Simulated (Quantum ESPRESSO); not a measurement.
AlAs:

```
As Al
1.0
     0.00000    2.83040    2.83040
     2.83040    0.00000    2.83040
     2.83040    2.83040    0.00000
As Al
1 1
Direct
  0.75000 0.75000 0.75000
  0.00000 0.00000 0.00000
```

Base run:

- Program: Quantum ESPRESSO 7.5
- Functional: PBEsol
- Potentials or basis: PseudoDojo 0.4.1 SR PBEsol standard
- Cutoff: 1143 eV
- Density cutoff: 4572 eV
- k mesh: 8 × 8 × 8
- Occupations: fermi-dirac, width 0.05 eV
- Spin: no spin polarisation

Its results: band gap on the k mesh 1.33 eV, indirect (least direct gap 1.95 eV); pressure 0.5 GPa.

Question: The run is repeated on the same cell with these changes: functional from PBEsol to PBE; potentials or basis from PseudoDojo 0.4.1 SR PBEsol standard to PseudoDojo 0.4.1 SR PBE standard. What comes out?

Answer: Band gap on the k mesh 1.44 eV, indirect (least direct gap 2.05 eV); pressure 2.6 GPa.

Wall time of the runs with 2 atoms in the input: PBE band structure, 64 s; PBEsol band structure, 67 s. They ran on one thread of Arm Neoverse V2. This isn't a like-for-like benchmark. The hosts were shared with other jobs, which can slow a run.
